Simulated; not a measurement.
# Sr2ZnN2: energy along a strain

Sr2ZnN2, I4/mmm, a = 3.857 Å, c = 12.935 Å (as given, not relaxed at this level: -6.2 GPa, forces to 0.92 eV/Å). The structure is a COD entry; whether it is the stable form wasn't checked. The program: LDA, PAW, 420 eV, Γ-centred 10×10×10 mesh on 5 atoms, Gaussian smearing 0.05 eV; no spin polarisation. Cell vectors (Å): -1.928 1.928 6.468; 1.928 -1.928 6.468; 1.928 1.928 -6.468. The cell is strained by x per cent times the pattern (1 1 0 0 0 0) in the order xx yy zz yz xz xy (engineering shears), with fractional coordinates held. y is the free energy over the start, V0 = 19.241 Å³/atom.

```
x (%) y (meV/atom)
-4.00         -7.85
-2.00        -12.31
 0.00          0.00
 1.00         11.41
 3.00         42.95
 4.00             ?
```

Q: Fit y = c1 x + c2 x² + c3 x³ to the other rows, get the stiffness along the pattern, and predict the missing energy.

A: Least squares on the rows shown. y = 9.8073 x + 1.6991 x² − 0.065484 x³. The clamped-ion stiffness p·C·p = 2 × 16.99 eV × 160.2 / 19.241 Å³ = 283 GPa (second derivative at the start, which stands under stress). At x = 4.00 the fit asked for gives 62.22 meV/atom. The run gave 62.47 meV/atom, so the fit is 0.25 meV/atom too low, 0.33 % of the span of the series, against an rms of 0.02 meV/atom on the fitted rows. The row lies outside the fitted range. With a term in x⁴ added, a fit to the same known rows (none to spare) predicts 62.46 meV/atom, so most of the miss is curvature that the known rows already hold.

Time and hardware: 6 of the runs behind this (LDA single point; inputs of 5 atoms) needed 14 to 18 s of wall time each (median 17 s), on one thread (processor not recorded). The program was a development build.
